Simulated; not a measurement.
## Li$_{2}$Se (Fm-3m), stationary points along a deformation path

Level of theory: DFT PBEsol, scalar-relativistic, plane waves, PAW. The runs took a 420 eV cutoff, a Γ-centred 8×8×8 mesh and Gaussian smearing (0.05 eV). No spin polarisation. Energies are free energies at this smearing, counted from the undisturbed cell; pressure is positive in compression.

The starting cell (as given, not relaxed at this level; it stands at -1.0 GPa):

```
CELL_PARAMETERS angstrom
0.00000 3.00250 3.00250
3.00250 0.00000 3.00250
3.00250 3.00250 0.00000
ATOMIC_POSITIONS crystal
Li 0.25000 0.25000 0.25000
Li 0.75000 0.75000 0.75000
Se 0.00000 0.00000 0.00000
```

At fixed volume and fractional coordinates, lengths along (0.000, 0.000, 1.000) are scaled against those across it; ρ is that ratio over its starting value. V = 18.045 Å³/atom. Δσ is the stress along the axis less the mean stress across it (compression positive).

```
    ρ  ΔE (meV/atom)  Δσ (GPa) space group
0.650          328.5     21.38       I4/mmm
0.707          209.5     16.44       I4/mmm
0.780          107.1     11.43       I4/mmm
0.850           46.2      7.47       I4/mmm
0.920           12.4      3.91       I4/mmm
0.960            3.0      1.95       I4/mmm
1.000            0.0      0.00        Fm-3m
1.050            4.5     -2.47       I4/mmm
1.100           17.4     -4.99       I4/mmm
1.200           66.9    -10.28       I4/mmm
1.300          145.3    -15.94       I4/mmm
1.414          267.1    -22.82       I4/mmm
1.500          380.0    -28.21       I4/mmm
```

Q: How does the stress give the slope of the energy, and where is the energy stationary?

A: Along the path d ln(length) is 2/3 d ln ρ on the axis and −1/3 d ln ρ across it, so dE/d ln ρ = −(2/3) V Δσ: the energy falls with ρ where Δσ is positive. Δσ vanishes or changes sign at ρ = 1.000 (Fm-3m), a minimum at 0.0 meV/atom. Pairs of stationary points between two samples would go unseen, and could change a minimum read from distant neighbours into a maximum. At ρ = 1.000 the cell is cubic, where symmetry alone makes the stress isotropic and the slope zero.

Q: Which shear constant sets the curvature at ρ = 1?

A: For a cubic crystal E/V = (2/3) C (ln ρ)² with C = C′ = (C11 − C12)/2, so Δσ = −2C ln ρ. The parabola of Δσ against ln ρ through ρ = 0.960, 1 and 1.050 gives C ≈ 25 GPa with the ions clamped, rough because the steps are large. It is the stress–strain coefficient at this cell's pressure of -1.0 GPa, not the zero-pressure constant.

Q: Integrate that slope from ρ = 1 to 0.850 by the trapezoid rule.

A: With V/N in Å³ and 1 eV/Å³ = 160.2 GPa the slopes at ρ = 1.000, 0.960, 0.920, 0.850 are 0, -147, -294, -561 meV/atom per unit of ln ρ. The steps add 3.0 + 9.4 + 33.8 = 46.2 meV/atom, against 46.2 from the energies; the trapezoid rule misses the curvature of the slope within each step.

Time and hardware: 13 of the runs behind this (PBEsol single point; inputs of 3 atoms) needed 1 to 1.9 s of wall time each (median 1.6 s), on one thread (processor not recorded). The program was a development build.
